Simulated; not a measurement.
**Gradients around a point defect in SiO2 with boron replacing Si**

Defect: boron replacing Si, cell charge -1, 54 atoms; a supercell of SiO2 (quartz type, P3_121) built from a structure deposited in the COD, with the ions relaxed around the defect (PBE).

```
B Si O
1.0
     7.16250    4.13527    0.00000
    -7.16250    4.13527    0.00000
     0.00000    0.00000   10.60920
B Si O
1 17 36
Direct
  0.15456 0.84544 0.41667
  0.15243 0.84757 0.91667
  0.48671 0.51329 0.41667
  0.48766 0.51234 0.91667
  0.81655 0.18345 0.41667
  0.81811 0.18189 0.91667
  0.15234 0.30578 0.08959
  0.15032 0.30316 0.58394
  0.48425 0.97162 0.08438
  0.46954 0.96151 0.57544
  0.82185 0.63828 0.08432
  0.83565 0.65066 0.57309
  0.34934 0.16435 0.26025
  0.36172 0.17815 0.74901
  0.69684 0.84968 0.24939
  0.69422 0.84766 0.74375
  0.03849 0.53046 0.25789
  0.02838 0.51575 0.74895
  0.22837 0.03964 0.37593
  0.23229 0.05908 0.86793
  0.56247 0.72229 0.36269
  0.56665 0.72119 0.86178
  0.89854 0.39475 0.36803
  0.89682 0.39295 0.86606
  0.22007 0.16612 0.14305
  0.22710 0.17113 0.63612
  0.56657 0.84115 0.13169
  0.55662 0.83624 0.63067
  0.90510 0.51258 0.13762
  0.89765 0.50896 0.63422
  0.27425 0.83706 0.03284
  0.26259 0.83346 0.52410
  0.61173 0.50451 0.03270
  0.61918 0.51551 0.52958
  0.94287 0.17709 0.03330
  0.93944 0.17361 0.53319
  0.48449 0.38082 0.30376
  0.49549 0.38827 0.80063
  0.82639 0.06056 0.30015
  0.82291 0.05713 0.80004
  0.16654 0.73741 0.30923
  0.16294 0.72575 0.80049
  0.49104 0.10235 0.19911
  0.48742 0.09490 0.69571
  0.82887 0.77290 0.19721
  0.83388 0.77993 0.69028
  0.16376 0.44338 0.20266
  0.15885 0.43343 0.70165
  0.27771 0.43753 0.47065
  0.27881 0.43335 0.97156
  0.60525 0.10146 0.46530
  0.60705 0.10318 0.96727
  0.96036 0.77163 0.45741
  0.94092 0.76771 0.96540
```

Atoms are numbered from 1 in the order listed; like atoms form one site, named after its first atom.

The defect sits at fractional position (0.1546, 0.8454, 0.4167).

The numbers come from a DFT calculation (PBE, plane waves and PAW (field gradients read without the response of the frozen cores, which leaves them typically 4 to 6 % off), scalar-relativistic, 420 eV cutoff, Γ-centred 3×3×2 k-points, Fermi–Dirac smearing 0.01 eV, cell charge -1).

C_Q = eQV_zz/h, which is 24.18 MHz for Q = 1 b and V_zz = 10²¹ V/m²; η = (V_xx − V_yy)/V_zz.

Moments used: Q(11B) = 40.59 mb; Q(17O) = -25.58 mb. A dash for C_Q marks nuclei without such a moment.

(1) List the sites by distance from the defect with their parameters.

## Answers

(1) The run is not spin-polarised.

```csv
site,atoms alike,distance (Å),V_zz (10²¹ V/m²),η,C_Q (MHz)
B,1,0.00,-0.12,0.16,-0.113
O19,2,1.47,10.54,0.30,-6.52
O32,2,1.48,10.49,0.29,-6.49
Si10,2,2.84,-2.64,0.26,–
Si12,2,2.84,-2.37,0.29,–
O23,2,3.28,9.30,0.29,-5.75
O26,2,3.38,9.12,0.26,-5.64
O30,2,3.42,9.05,0.39,-5.60
O25,2,3.78,9.39,0.28,-5.81
O29,2,3.86,8.90,0.33,-5.51
O21,2,4.02,9.17,0.34,-5.67
O34,2,4.05,9.02,0.36,-5.58
O22,2,6.20,9.47,0.28,-5.86
Si4,1,7.13,-0.82,0.51,–
```

The nearest sites are listed, then the nearest (where missing) and the farthest of each element: 14 of 30 sites, with |V_zz| up to 9.58 on the others.

In the pure host the sites of O and Si aren't cubic and carry a gradient already, which isn't given here, so their values aren't the defect's effect alone.

The impurity has 4 O at 1.47–1.48 Å.

The defect repeats with the cell of 54 atoms, so it feels its images. O22 and Si4 lie about as near to a second image as to the first, so V_zz and η there (zeros too) aren't those beside a lone defect. The relaxation keeps the site symmetry 2 of the start, so the impurity can move only along its axis; a start off the site could end lower. A uniform background compensates the cell's charge.

The run behind this (54 atoms in its input) took 54 s of wall time on 4 threads of AMD EPYC 9R45 (Zen 5), with a peak memory of 3.1 GiB. Command: `dft run input.yaml --threads 4 --pin off --max-ram 8192MiB --backend cpu --events-out ev --progress --plain --runs-dir out`. The machine was shared with other jobs. The program was a development build.
